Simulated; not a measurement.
# ZrSe₂: a line through an energy map, part 2 of 2

Aim: follow the energy of ZrSe₂ (P-3m1, No. 164; 3 atoms in the cell) along one coordinate, lattice constant c, with the other held at lattice constant a (and b) = 3.589 Å.

DFT PBEsol+D3(BJ), scalar-relativistic, plane waves, PAW. Earlier steps stand in the parts before.

### Step 7. Point (3.589 Å, 6.013 Å)

The COD entry's cell or inner coordinates are ideal or old and differ from later refinements, so a difference from it is no clean test against experiment.

Contents of input.yaml:

```yaml
crystal:
  lattice:
    - [3.589, 0.0, 0.0]
    - [-1.7945, 3.1081651742, 0.0]
    - [0.0, 0.0, 6.0133]
  atoms:
    - { symbol: Zr, position: [0.0, 0.0, 0.0] }
    - { symbol: Se, position: [0.3333333333, 0.6666666667, 0.2751637935] }
    - { symbol: Se, position: [0.6666666667, 0.3333333333, 0.7248362065] }
basis:
  ecutwfc: 420
kpoints:
  mp_grid: { grid: [12, 12, 8] }
hamiltonian:
  xc: pbesol
  pseudopotentials: { kind: paw, paw: { folder: soft_1 } }
  dispersion: d3bj
scf:
  occupations: { method: gaussian, width: 0.15 }
output:
  forces: true
  stress: true
  eigenvalues: true
```

The run is started by

```console
> dft run input.yaml --threads 1 --pin off --max-ram 2048MiB --backend cpu --events-out ev --progress --plain --runs-dir out
```

Standard output, shortened:

```text
[...]
SCF converged after 10 iterations
Free energy (F): -14982.285495 eV
[...]
E sigma→0 (E₀):  -14982.282441 eV
Entropy (-TS):   -0.006109 eV (-2.036 meV/atom)
Fermi energy:    10.474801 eV
[...]
--- Forces (eV/Å), atoms counted from 1 ---
  atom   1  Zr    -0.00000000     0.00000000     0.00000000
  atom   2  Se    -0.00000000     0.00000000    -0.05416267
  atom   3  Se     0.00000000    -0.00000000     0.05416267
[...]
--- Stress (GPa, compression-positive) ---
        2.128181      -0.000000       0.000000
        0.000000       2.128181      -0.000000
        0.000000      -0.000000      -1.959173
  P = ⅓ Tr σ = 0.7657 GPa (7.657 kbar)
--- Band table (eV; the first three rows and the last of 131) ---
  k-point 0: bands = ["-38.5554", "-36.7281", "-36.7281", "-36.7269", "-36.7269", "-36.7252", "-36.7250", "-36.7122", "-36.7122", "-36.7120", "-36.7120", "-16.7055", "-16.5230", "-16.5230", "-3.3719", "-1.7524", "4.9403", "8.0708", "8.0708", "10.6069", "10.7809", "10.7809", "11.4526", [...]
[...]
```

It took 15 s on 1 thread of Arm Neoverse V1, shared host; peak memory 0.45 GiB.

On the map this point reads 10 meV/atom.

### Step 8. Changing settings: occupations.width 0.005, ecutwfc left out

input.yaml: that of step 7 with these lines changed.

```diff
@@ -9,4 +9,2 @@
     - { symbol: Se, position: [0.6666666667, 0.3333333333, 0.7248362065] }
-basis:
-  ecutwfc: 420
 kpoints:
@@ -18,6 +16,6 @@
 scf:
-  occupations: { method: gaussian, width: 0.15 }
+  occupations: { method: gaussian, width: 0.005 }
 output:
   forces: true
+  eigenvalues: true
   stress: true
-  eigenvalues: true
```

The run is started by

```console
> dft run input.yaml --threads 1 --pin off --max-ram 2048MiB --backend cpu --events-out ev --progress --plain --runs-dir out
```

Standard output, shortened:

```text
Warning: <dir> the record states the generating functional pbe (its physics header spells it `PBE`), which answers neither for hamiltonian.xc's functional nor for the pbesol family's — results may be inconsistent (PPs are generated against a specific XC)
[...]
Warning: RAYON_NUM_THREADS=1 ignored (pool sized by the plan → 1); use --threads N
[...]
Pseudopotentials: kind: paw
Pseudopotential: Zr, paw, valence charge 12, recommended cutoff 420 eV (normal), <dir>
Pseudopotential: Se, paw, valence charge 16, recommended cutoff 420 eV (normal), <dir>
Functional definition: PBEsol
[...]
Crystal: 3 atoms, lattice volume = 67.080 Å³
Basis set: ecut = 420 eV, 1287 PW (Γ), exchange–correlation on 48×48×90 points (8 copies of the dense FFT grid, shifted against one another)
Bands: 27, of which v1, the nominal top of the filled ones, is band 22 counted from 1 (21 counted from 0)
Symmetry: 12 space group operations
Space group: P-3m1 (ITA 164), of the structure as read, at distance tolerance 4.1e-5 Å
k-points: 131 of 1152
[...]
SCF iter   1: F=—  HF=-14986.991459 eV  |F-HF|=—  |Δ(HF+E_count)|=         —  Δρ=1.07e-1  dr2=3.36e1  ethr=3.10e-3  ⟨swp⟩=6.4  Hψ=15478  notcnv=0
[...]
SCF iter  10: F=-14982.282375 eV  HF=-14982.282375 eV  |F-HF|=2.70e-9  |Δ(HF+E_count)|=   2.87e-8  Δρ=5.10e-6  dr2=3.03e-8  ethr=2.27e-10  ⟨swp⟩=10.6  Hψ=16719  notcnv=0
[...]
SCF converged after 10 iterations
Free energy (F): -14982.282375 eV
[...]
E sigma→0 (E₀):  -14982.282362 eV
Entropy (-TS):   -0.000027 eV (-0.009 meV/atom)
Fermi energy:    10.475906 eV
[...]
--- Forces (eV/Å), atoms counted from 1 ---
  atom   1  Zr     0.00000000    -0.00000000     0.00000000
  atom   2  Se    -0.00000000    -0.00000000    -0.05648941
  atom   3  Se     0.00000000    -0.00000000     0.05648941
[...]
--- Stress (GPa, compression-positive) ---
        2.140789      -0.000000       0.000000
        0.000000       2.140789      -0.000000
        0.000000      -0.000000      -2.009006
  P = ⅓ Tr σ = 0.7575 GPa (7.575 kbar)
--- Band table (eV; the first three rows and the last of 131) ---
[... band rows left out ...]
[...]
```

Wall time 16 s (1 thread of Arm Neoverse V1, shared host); peak memory 0.45 GiB.

```csv
run,ending,energy change,pressure (GPa),gap (eV),force (eV/Å),cycles,time
step 7,converged,0,0.8,0.00,0.05,10,15 s
variant,converged,0.0 meV/atom (σ→0),0.8,0.00,0.06,10,16 s
```

Changing the smearing leaves the energy as it was (0.0 meV/atom).

### Step 9. Point (3.589 Å, 6.188 Å)

input.yaml: that of step 7 with these lines changed.

```diff
@@ -4,3 +4,3 @@
     - [-1.7945, 3.1081651742, 0.0]
-    - [0.0, 0.0, 6.0133]
+    - [0.0, 0.0, 6.1884]
   atoms:
```

The run is started by

```console
> dft run input.yaml --threads 1 --pin off --max-ram 2048MiB --backend cpu --events-out ev --progress --plain --runs-dir out
```

Standard output, shortened:

```text
[...]
SCF converged after 10 iterations
Free energy (F): -14982.233628 eV
[...]
E sigma→0 (E₀):  -14982.230149 eV
Entropy (-TS):   -0.006958 eV (-2.319 meV/atom)
Fermi energy:    10.014466 eV
[...]
--- Forces (eV/Å), atoms counted from 1 ---
  atom   1  Zr     0.00000000    -0.00000000     0.00000000
  atom   2  Se    -0.00000000    -0.00000000    -0.50577799
  atom   3  Se     0.00000000     0.00000000     0.50577799
[...]
--- Stress (GPa, compression-positive) ---
        0.125345       0.000000       0.000000
        0.000000       0.125345      -0.000000
        0.000000      -0.000000      -6.461693
  P = ⅓ Tr σ = -2.0703 GPa (-20.703 kbar)
--- Band table (eV; the first three rows and the last of 131) ---
  k-point 0: bands = ["-39.0577", "-37.1506", "-37.1506", "-37.1497", "-37.1497", "-37.1480", "-37.1477", "-37.1367", "-37.1367", "-37.1365", "-37.1365", "-17.1759", "-17.0104", "-17.0104", "-3.6645", "-2.2272", "4.6318", "7.8549", "7.8549", "9.9811", "10.3965", "10.3965", "10.8449", [...]
[...]
```

Run time: 16 s. Hardware: 1 thread of Arm Neoverse V1, shared host; peak memory 0.45 GiB.

Energy on the map's scale: 27 meV/atom.

### Step 10. Grid point (3.589 Å, 6.364 Å)

input.yaml: that of step 9 with these lines changed.

```diff
@@ -4,3 +4,3 @@
     - [-1.7945, 3.1081651742, 0.0]
-    - [0.0, 0.0, 6.1884]
+    - [0.0, 0.0, 6.3636]
   atoms:
```

The run is started by

```console
> dft run input.yaml --threads 1 --pin off --max-ram 2048MiB --backend cpu --events-out ev --progress --plain --runs-dir out
```

Standard output, shortened:

```text
Warning: <dir> the record states the generating functional pbe (its physics header spells it `PBE`), which answers neither for hamiltonian.xc's functional nor for the pbesol family's — results may be inconsistent (PPs are generated against a specific XC)
[...]
Warning: RAYON_NUM_THREADS=1 ignored (pool sized by the plan → 1); use --threads N
[...]
Pseudopotentials: kind: paw
Pseudopotential: Zr, paw, valence charge 12, recommended cutoff 420 eV (normal), <dir>
Pseudopotential: Se, paw, valence charge 16, recommended cutoff 420 eV (normal), <dir>
Functional definition: PBEsol
[...]
Crystal: 3 atoms, lattice volume = 70.987 Å³
Basis set: ecut = 420 eV, 1359 PW (Γ), exchange–correlation on 48×48×90 points (8 copies of the dense FFT grid, shifted against one another)
Bands: 27, of which v1, the nominal top of the filled ones, is band 22 counted from 1 (21 counted from 0)
Symmetry: 12 space group operations
Space group: P-3m1 (ITA 164), of the structure as read, at distance tolerance 4.1e-5 Å
k-points: 131 of 1152
[...]
SCF iter   1: F=—  HF=-14987.563724 eV  |F-HF|=—  |Δ(HF+E_count)|=         —  Δρ=1.15e-1  dr2=4.38e1  ethr=3.10e-3  ⟨swp⟩=5.8  Hψ=14847  notcnv=0
[...]
SCF iter  11: F=-14982.129721 eV  HF=-14982.129721 eV  |F-HF|=5.55e-10  |Δ(HF+E_count)|=   5.68e-8  Δρ=3.78e-6  dr2=1.14e-8  ethr=2.27e-10  ⟨swp⟩=4.0  Hψ=12431  notcnv=0
[...]
SCF converged after 11 iterations
Free energy (F): -14982.129721 eV
[...]
E sigma→0 (E₀):  -14982.125965 eV
Entropy (-TS):   -0.007512 eV (-2.504 meV/atom)
Fermi energy:    9.589565 eV
[...]
--- Forces (eV/Å), atoms counted from 1 ---
  atom   1  Zr    -0.00000000    -0.00000000     0.00000000
  atom   2  Se    -0.00000000    -0.00000000    -0.93743956
  atom   3  Se     0.00000000     0.00000000     0.93743956
[...]
--- Stress (GPa, compression-positive) ---
       -1.549122       0.000000       0.000000
       -0.000000      -1.549122       0.000000
        0.000000       0.000000     -10.503493
  P = ⅓ Tr σ = -4.5339 GPa (-45.339 kbar)
--- Band table (eV; the first three rows and the last of 131) ---
[... band rows left out ...]
[...]
```

Run time: 18 s. Hardware: 1 thread of Arm Neoverse V1, shared host; peak memory 0.46 GiB.

That is 62 meV/atom from the zero.

### Step 11. What came out

What follows sums up all 2 parts.

```
lattice constant c (Å)  step  energy (meV/atom)  slope (meV/atom per Å)  pressure (GPa)  largest force on an atom (eV/Å)
                 5.313     3                163                    −530            17.4                             1.80
                 5.488     4                 86                    −359            12.3                             1.35
                 5.663     –                 36                    −208             7.9                             0.88
                 5.838     6                 12                     −73             4.0                             0.41
                 6.013     7                 10                      45             0.8                             0.05
                 6.188     9                 27                     150            −2.1                             0.51
                 6.364    10                 62                     244            −4.5                             0.94
```

Energies count from the relaxed crystal. Rows without a step come from runs not printed here or follow by symmetry. Slopes come from the forces (and the stress, where the cell changes), not from differences of energies.

```csv
run,outcome
"step 5, run with mp_grid.grid [15, 15, 10], spin_polarized true, ecutwfc left out (against step 4)",-0.1 meV/atom
"step 8, run with occupations.width 0.005, ecutwfc left out (against step 7)",0.0 meV/atom
```

The lowest point of the line is at 6.013 Å, 10 meV/atom from the zero. Energies and slopes round the minimum, fitted together, put the minimum at 5.9432 Å, with a curvature of about 670 meV/atom per Å². The highest point computed, at 5.313 Å, lies 154 meV/atom above the lowest. This is one cut through a surface in two coordinates; the map's lowest point lies off it. A rigid map gives upper bounds: relaxing the other coordinates can only lower a point. ZrSe2 is measured to have a gap, so the metal found with PBEsol+D3(BJ) is a failure of that level.
